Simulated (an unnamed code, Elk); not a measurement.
## Where the states of EuSe lie

```cif
data_structure
_symmetry_space_group_name_H-M 'Fm-3m'
_symmetry_Int_Tables_number 225
_cell_length_a 6.1780
_cell_length_b 6.1780
_cell_length_c 6.1780
_cell_angle_alpha 90.000
_cell_angle_beta 90.000
_cell_angle_gamma 90.000
_cell_volume 235.80
loop_
_atom_site_label
_atom_site_type_symbol
_atom_site_symmetry_multiplicity
_atom_site_Wyckoff_symbol
_atom_site_fract_x
_atom_site_fract_y
_atom_site_fract_z
_atom_site_occupancy
Eu1 Eu 4 a 0.00000 0.00000 0.00000 1
Se1 Se 4 b 0.50000 0.00000 0.00000 1
```

The runs use the primitive cell with vectors (0.000, 3.089, 3.089), (3.089, 0.000, 3.089), (3.089, 3.089, 0.000) Å, to which the k mesh refers.

The cell is COD entry 1537358, as deposited and not checked against the literature; nothing was relaxed. It is an old determination, and later ones may differ.

Where the f shell is localised, expect the real compound to differ from this run without U.

Runs of this kind can end on a higher state of the open shell or of the magnetic order, so this needn't be the ground state of the method.

No spin–orbit coupling, which matters for the heavy atoms here.

Method: Elk 11.2.3 with local patches, DFT, PBE, all-electron APW+lo, Dirac cores, scalar-relativistic bands.

Sampling and basis: a Γ-centred 8×8×8 k mesh, Fermi–Dirac smearing of 0.0544 eV, R·Kmax = 8 on the mean sphere radius, lmax = 10, spin-polarised from start moments Eu1 up, ending with a cell moment of 7.00 μB; the unnamed code's LAPW agrees with Elk's plain run of this crystal in finding no gap and within 0.2 μB a magnetic atom in the moment (where the two part, Elk's levels and gaps are left out).

States per eV and cell, averaged over 0.4 eV, from -5.1 to 3.9 eV, with energies (bin centres) from the Fermi level; empty bins are left out. The partial columns, the largest 5 alone, are parts inside the muffin-tin spheres by angular momentum, or the part between the spheres (interstitial), summed over atoms of an element and both spins.

| E (eV) | spin-up | spin-down | Eu f | interstitial | Se p | Eu d | Se d |
| --- | --- | --- | --- | --- | --- | --- | --- |
| -5.0 | 0.04 | 0.00 | 0.00 | 0.02 | 0.02 | 0.00 | 0.00 |
| -4.7 | 0.43 | 0.14 | 0.00 | 0.29 | 0.23 | 0.02 | 0.00 |
| -4.3 | 1.05 | 0.75 | 0.01 | 0.87 | 0.75 | 0.06 | 0.00 |
| -3.9 | 0.82 | 1.10 | 0.01 | 0.89 | 0.84 | 0.06 | 0.00 |
| -3.5 | 1.46 | 0.91 | 0.02 | 0.99 | 1.14 | 0.13 | 0.00 |
| -3.1 | 2.62 | 2.45 | 0.07 | 1.96 | 2.59 | 0.33 | 0.00 |
| -2.7 | 1.17 | 1.91 | 0.07 | 1.13 | 1.64 | 0.15 | 0.00 |
| -2.3 | 0.19 | 0.49 | 0.02 | 0.23 | 0.38 | 0.02 | 0.00 |
| -2.0 | 0.00 | 0.03 | 0.00 | 0.01 | 0.02 | 0.00 | 0.00 |
| -0.8 | 2.38 | 0.00 | 2.24 | 0.10 | 0.00 | 0.02 | 0.00 |
| -0.4 | 12.01 | 0.00 | 11.52 | 0.35 | 0.04 | 0.07 | 0.02 |
| 0.0 | 3.83 | 0.00 | 3.68 | 0.09 | 0.03 | 0.02 | 0.00 |
| 0.4 | 0.18 | 0.04 | 0.05 | 0.10 | 0.01 | 0.06 | 0.01 |
| 0.7 | 0.32 | 0.16 | 0.05 | 0.25 | 0.02 | 0.14 | 0.02 |
| 1.1 | 0.52 | 0.28 | 0.05 | 0.42 | 0.04 | 0.24 | 0.03 |
| 1.5 | 0.72 | 0.49 | 0.06 | 0.63 | 0.06 | 0.37 | 0.04 |
| 1.9 | 0.87 | 0.72 | 0.08 | 0.83 | 0.08 | 0.48 | 0.06 |
| 2.3 | 0.77 | 0.83 | 0.09 | 0.82 | 0.07 | 0.47 | 0.06 |
| 2.7 | 1.10 | 0.64 | 0.08 | 0.81 | 0.08 | 0.61 | 0.06 |
| 3.1 | 1.77 | 0.97 | 0.20 | 1.14 | 0.14 | 1.01 | 0.09 |
| 3.4 | 1.95 | 1.88 | 0.59 | 1.41 | 0.17 | 1.35 | 0.12 |
| 3.8 | 1.99 | 3.63 | 2.27 | 1.41 | 0.17 | 1.44 | 0.13 |

Task: Which of the resolved shells contributes most within 0.3 eV of the Fermi level?

Result: Eu f, with 95 % of all states there; Eu d follows with 1 %.

Task: Where is the centre of the filled Eu f states between -15 eV and the top of the filled states?

Result: -0.43 eV from the Fermi level.

Wall-clock times with 2 atoms in the input: unnamed code, 2.3 min on one thread of Arm Neoverse V1. Some hosts were shared, so the times are rough. The unnamed code was a development build.
